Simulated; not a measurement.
**Pressure against volume: RbAu**

```yaml
crystal:
  lattice:
    - [4.09800, 0.00000, 0.00000]
    - [0.00000, 4.09800, 0.00000]
    - [0.00000, 0.00000, 4.09800]
  atoms:
    - { symbol: Rb, position: [0.50000, 0.50000, 0.50000] }
    - { symbol: Au, position: [0.00000, 0.00000, 0.00000] }
```

Structure: COD 1517938, as refined from experiment and not relaxed.

No spin–orbit coupling, which matters for the heavy atoms here.

All numbers are computed: DFT, PBEsol, all-electron LAPW, scalar-relativistic; DFT, PBEsol, PAW with the program's default frozen-core files, scalar-relativistic.

For LAPW: a Γ-centred 9×9×9 k mesh, Fermi–Dirac smearing of 0.05 eV, basis error target 1 meV/atom, no spin polarisation. PAW takes a cutoff of 420 eV at this cell (files made with PBE, cores remade for this functional). The runs share mesh, smearing and spin set-up. Plane-wave (PAW) pressures include the program's estimate of the Pulay term.

The cell above is scaled evenly, with fractional coordinates and shape held.

```
V/V(cell)  V (Å³/atom)  P, LAPW (GPa)  P, PAW (GPa)  free energy over the lowest listed, PAW (meV/atom)
   0.9400       32.345           0.11          0.11                                                 0.0
   0.9600       33.034          -0.23         -0.23                                                 0.3
   0.9800       33.722          -0.52         -0.52                                                 1.9
   0.9900       34.066          -0.66         -0.65                                                 3.1
   1.0000       34.410          -0.78         -0.78                                                 4.7
   1.0100       34.754          -0.90         -0.90                                                 6.5
   1.0200       35.098          -1.01         -1.01                                                 8.5
   1.0400       35.786          -1.21         -1.21                                                13.3
   1.0600       36.475              ?             ?                                                   ?
```

Task: Fill in the row V/V(cell) = 1.0600.

Result: P, LAPW (GPa) = -1.39, P, PAW (GPa) = -1.39, free energy over the lowest listed, PAW (meV/atom) = 18.9.

Task: What do Birch–Murnaghan fits to the pressures give?

Result: LAPW: V0 = 32.56 Å³/atom, B0 = 16 GPa, B0′ = 5.1; PAW: V0 = 32.56 Å³/atom, B0 = 16 GPa, B0′ = 5.0.

PAW's V0 lies 0.02 % from the all-electron value and its B0 -0.1 %. Symmetry fixes shape and coordinates here, so this is the relaxed modulus.

Time and hardware: 18 timed runs behind this (inputs of 2 atoms) took 4.1 to 19 s of wall time each (median 13 s), on one thread of Arm Neoverse V2. Launch command: `dft run input.yaml --threads 1 --pin off --max-ram 3072MiB --backend cpu --events-out ev --progress --plain --runs-dir out`. The hosts were shared with other jobs. The program was a development build.
